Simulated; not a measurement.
# CaBr2: Quadrupolar parameters

The cell is a computed structure from the Materials Project (it need not be an observed phase), whose atoms a relaxation with PBE at fixed cell left in place.

```cif
data_CaBr2
_symmetry_space_group_name_H-M 'P4_2/mnm'
_symmetry_Int_Tables_number 136
_cell_length_a 6.8081
_cell_length_b 6.8081
_cell_length_c 4.3799
_cell_angle_alpha 90.000
_cell_angle_beta 90.000
_cell_angle_gamma 90.000
loop_
_atom_site_label
_atom_site_type_symbol
_atom_site_symmetry_multiplicity
_atom_site_Wyckoff_symbol
_atom_site_fract_x
_atom_site_fract_y
_atom_site_fract_z
Ca Ca 2 a 0.0000 0.0000 0.0000
Br Br 4 f 0.8023 0.1977 0.5000
```

One atom of each set is listed.

Computed with an electronic-structure code: DFT, PBE, plane waves and PAW, scalar-relativistic, 420 eV cutoff, Γ-centred 5×5×8 k-points, Fermi–Dirac smearing 0.01 eV.

Conventions: |V_zz| ≥ |V_yy| ≥ |V_xx|, η = (V_xx − V_yy)/V_zz, C_Q = eQV_zz/h. ν_Q = 3|C_Q|/[2I(2I − 1)].

43Ca: I = 7/2, Q = -40.80 mb; ⁷⁹Br: I = 3/2, Q = 308.7 mb. Q values from Pyykkö, Mol. Phys. 116, 1328 (2018).

**Question.** What field gradients does the calculation give at each kind of site?

**Answer.** 

```json
{"site": "Ca", "atoms": "2", "first shell": "6 Br at 2.90–2.91 Å", "C_Q (MHz)": "0.625", "η": "0.24", "ν_Q (MHz)": "0.045"}
{"site": "Br", "atoms": "4", "first shell": "3 Ca at 2.90–2.91 Å", "C_Q (MHz)": "-92.2", "η": "0.50", "ν_Q (MHz)": "46.1"}
```

At Br V_zz stands upright on the plane through its three neighbours (within 1°).

Timing: the run behind this (6 atoms in its input) took 44 s on one thread of Arm Neoverse N1, with a peak memory of 0.48 GiB. The command was `dft run input.yaml --threads 1 --pin off --max-ram 3072MiB --backend cpu --events-out ev --progress --plain --runs-dir out`. The host was shared, so the time is rough. The program was a development build.
